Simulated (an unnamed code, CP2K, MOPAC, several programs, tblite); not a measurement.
Many methods on one cell: ZnWO4 (P2/c)

A 12-atom cell of ZnWO4 from a published structure, relaxed with r2SCAN in the unnamed code, was computed with several methods. It is monoclinic, P2/c (No. 13); conventional cell a = 4.674 Å, b = 5.725 Å, c = 4.912 Å, β = 90.6°, 10.95 Å³ an atom. Zn is surrounded by 6 O at 2.03–2.21 Å; W is surrounded by 6 O at 1.79–2.14 Å; O is surrounded by 2 W at 1.90–2.14 Å and 1 Zn at 2.03 Å; O is surrounded by 1 W at 1.79 Å and 2 Zn at 2.07–2.21 Å. Spin-unpolarised calculation; the starting structure is a published one, and the numbers are computed.

```
CELL_PARAMETERS angstrom
4.67436 0.00000 0.00209
0.00000 5.72476 0.00000
-0.05052 0.00000 4.91208
ATOMIC_POSITIONS crystal
Zn 0.50000 0.67959 0.25000
Zn 0.50000 0.32041 0.75000
W 0.00000 0.18299 0.25000
W 0.00000 0.81701 0.75000
O 0.21682 0.10598 0.93648
O 0.78318 0.10598 0.56352
O 0.78318 0.89402 0.06352
O 0.21682 0.89402 0.43648
O 0.25623 0.37597 0.40308
O 0.74377 0.37597 0.09692
O 0.74377 0.62403 0.59692
O 0.25623 0.62403 0.90308
```

Gaps and times are for a single point on this cell; volume and bulk modulus come from each method's own relaxation or energy curve at fixed shape, which is too stiff where a cell has free coordinates or axes. Times are rough, from shared hosts (Arm Neoverse V1), and each method has its own mesh and cell size. A double dagger marks a value from a curve with shape and coordinates held. A star marks a curve whose lowest point is an end point. PM6 (MOPAC), PM7 (MOPAC), GFN1-xTB (tblite), GFN2-xTB (tblite) treat a cluster of cells at its zone centre, which samples few k points: where these miss a band edge, the gap comes out too large for that reason alone. Gaps from k meshes are read at a limited set of points (mesh, symmetry points, PBE's band edges), so each method's own least gap may be somewhat smaller. xTB and the PM methods were fitted mostly to molecules, and can miss a solid's gap by electronvolts. Minimal bases can be far off for gaps. d marks a direct gap, i an indirect one (no mark: not told apart), a dash a value that wasn't computed or didn't pass its checks.

```
                              method              kind  gap (eV)  own volume (Å³/atom)  bulk modulus (GPa)  atoms computed  processor time
light PBE (260 eV and a coarse mesh)  light plane-wave    3.00 i                     –                   –              12           4.1 s
                   GFN1-xTB (tblite)     tight binding      2.65               11.94*‡               132*‡              96               –
                   GFN2-xTB (tblite)     tight binding      1.39                     –                   –              96               –
                         PM6 (MOPAC)    semi-empirical      2.92                     –                   –              96               –
                         PM7 (MOPAC)    semi-empirical      2.87                11.35‡                381‡              96               –
                      PBE/SZV (CP2K)       small basis    2.00 d                11.74‡                208‡              12               –
                                 PBE         semilocal    2.94 i                 11.39                226‡              12            41 s
                              r2SCAN         semilocal    3.29 i                 10.95                255‡              12            92 s
                     PBE/DZVP (CP2K)       small basis    2.93 i                11.18‡                229‡              12               –
```

Against r2SCAN (3.29 eV) and with closed or daggered gaps left aside, the nearest gap at the points sampled is that of light PBE (260 eV and a coarse mesh) (-0.29 eV) and the farthest that of GFN2-xTB (tblite) (-1.90 eV). r2SCAN is only a yardstick of convenience: semilocal gaps usually lie below measured ones, which GLLB-SC and hybrids aim to mend.

Volumes against r2SCAN's: PBE +4.0 %.

Runs without a result: GLLB-SC (GPAW) (single point).

Spin-orbit coupling is left out, which matters wherever the heavy atoms make up the band edges.
